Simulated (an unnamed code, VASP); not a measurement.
# Two plane-wave programs on AlAu

```xyz
2
Lattice="3.2239 0.0000 0.0000 0.0000 3.2239 0.0000 0.0000 0.0000 3.2239" Properties=species:S:1:pos:R:3 pbc="T T T"
Al   -0.2902   -0.2902   -0.2902
Au    1.9021    1.9021    1.9021
```

Change from the starting cell: shortest bond scaled by 0.64, PAW files, source dft.

Alike in both runs: task single point; functional r2SCAN; k mesh 9 × 9 × 9; occupations fermi-dirac, width 0.05 eV; no spin polarisation.

|  | VASP | unnamed code |
| --- | --- | --- |
| version | VASP 6.6.1 | unnamed code |
| potentials or method | VASP PAW PBE potentials, release 64 (Al, Au) | PAW with other files of the unnamed code's library (source dft), scalar-relativistic |
| plane-wave cutoff (eV) | 520 | 930 |
| valence electrons in the cell | 14 | 30 |

```csv
,VASP,unnamed code,unnamed code less VASP
pressure (GPa),60.1,62.3,+2.25
largest component of the traceless stress (GPa),57.09,58.96,+1.872
rms of the force components (eV/Å),11.210,11.614,+0.4035
```

Atom by atom the forces differ by 0.404 eV/Å (rms over components). The two sets of potentials don't hold the same shells in valence.

Caveats: the cell as given lies far from equilibrium; so large a pressure means that the cell lies far from this level's equilibrium, or that cutoff or potentials fall short (VASP); the potentials were made for another functional, which shifts forces and pressure (VASP). The runs have no spin-orbit coupling, so splittings on Au are missing.

Run times:

|  | VASP | unnamed code |
| --- | --- | --- |
| wall time | not given | 45 s |
| run on | 1 core | 1 thread |
| processor | Intel Xeon 6975P-C (Granite Rapids) | Arm Neoverse V2 |
| launch command | `mpirun -np 1 vasp_std > vasp.out` | `dft run input.yaml --threads 1 --pin off --max-ram 2048MiB --backend cpu --events-out ev --progress --plain --runs-dir out` |

Each run was timed once on a shared host, so it is rough. A time includes anything else that the run computed. The unnamed code was a development build. These times show the scale of the cost.
